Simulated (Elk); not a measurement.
## GaP: equation of state with PBEsol

**Experimental background.**

“Phosphorous dimerization in GaP at high pressure”, 2017, arxiv:1709.06667 reports, for a bulk crystal of GaP: bulk modulus 87.5 ± 0.6 GPa.

Crystal: GaP.

```xyz
2
Lattice="0.0000 2.7252 2.7252 2.7252 0.0000 2.7252 2.7252 2.7252 0.0000" Properties=species:S:1:pos:R:3 pbc="T T T"
Ga    0.0000    0.0000    0.0000
P     4.0879    4.0879    4.0879
```

* Program: Elk 11.2.3 (patched build)
* Task: equation of state
* Functional: PBEsol
* Potentials or basis: APW+lo converged
* rgkmax: 10
* k mesh: 8 × 8 × 8
* Occupations: fermi-dirac, width 0.05 eV
* Spin: no spin polarisation

| Property | Result |
| --- | --- |
| Equilibrium volume | 20.11 Å³/atom |
| Bulk modulus | 85 GPa |
| Pressure derivative of the bulk modulus | 4.5 |

Energy against volume, from the lowest point:
```
volume (Å³/atom)  energy (meV/atom)
          19.026              16.95
          19.431               6.28
          19.836               0.81
          20.240               0.00
          20.645               3.36
          21.050              10.48
          21.455              20.93
```

All runs of the series together: 6.8 min on 4 threads of AMD EPYC 7R43 64-Core Processor (Zen 3), with other jobs on the host.

Measured bulk modulus of GaP: 87.5 GPa (“Phosphorous dimerization in GaP at high pressure”, 2017, arxiv:1709.06667). This calculation gives 85 GPa (-2.9 %). The fit is for a static lattice scaled at fixed shape and fixed fractional positions.
